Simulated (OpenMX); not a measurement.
Runs of OpenMX 3.8.5 on BiO. It takes space group R3m (No. 160, trigonal). The conventional cell has a = 4.000 Å, b = 4.000 Å, c = 9.367 Å, α = 90.00°, β = 90.00°, γ = 120.00°. Bi (site symmetry 3m) has 4 O at 2.41 to 2.44 Å as nearest neighbours. O (site symmetry 3m) has 4 Bi at 2.41 to 2.44 Å as nearest neighbours. The cell comes from a database or a generator and needn't be the stable form of this composition.

```tsv
level	gap on the mesh (eV)	pressure (GPa)	largest force (eV/Å)
PBE+D3(BJ)	none	1.2	0.03
PBE+D3	none	2.2	0.03
PBE	none	3.1	0.03
PBE+D4	none	(a)	0.03
```

Alike in all rows: task single point; potentials or basis OpenMX 2013 PBE set, Bi8.0-s3p2d2f1, O6.0-s2p2d1, grid cutoff 500 Ry; no spin polarisation; cell as given; k mesh 7 × 7 × 7; smearing fermi-dirac 0.05 eV.

**Question.** Estimate the missing entries.

**Answer.** (a) 1.0.

Caveats: spin-orbit coupling is left out, which moves the levels of the heavy elements; the basis of atomic orbitals isn't converged, which shifts pressures, moduli and gaps; an odd number of electrons without spin polarisation forces a metal; a magnetic or distorted state may lie lower; pairwise dispersion overbinds metals, which lowers pressure and volume (some runs).

A k mesh can miss the band edges, and the runs leave out spin-orbit coupling on Bi.

A gap of «none» marks a metal or a gap under the smearing width.

Wall times with 2 atoms in the input: PBE single point, 77 s; PBE+D3 single point, 79 s; PBE+D3(BJ) single point, 80 s; PBE+D4 single point, 81 s. They ran on one thread of AMD EPYC 9R45 (Zen 5). This isn't a like-for-like benchmark. The hosts were shared with other jobs, which can slow a run.
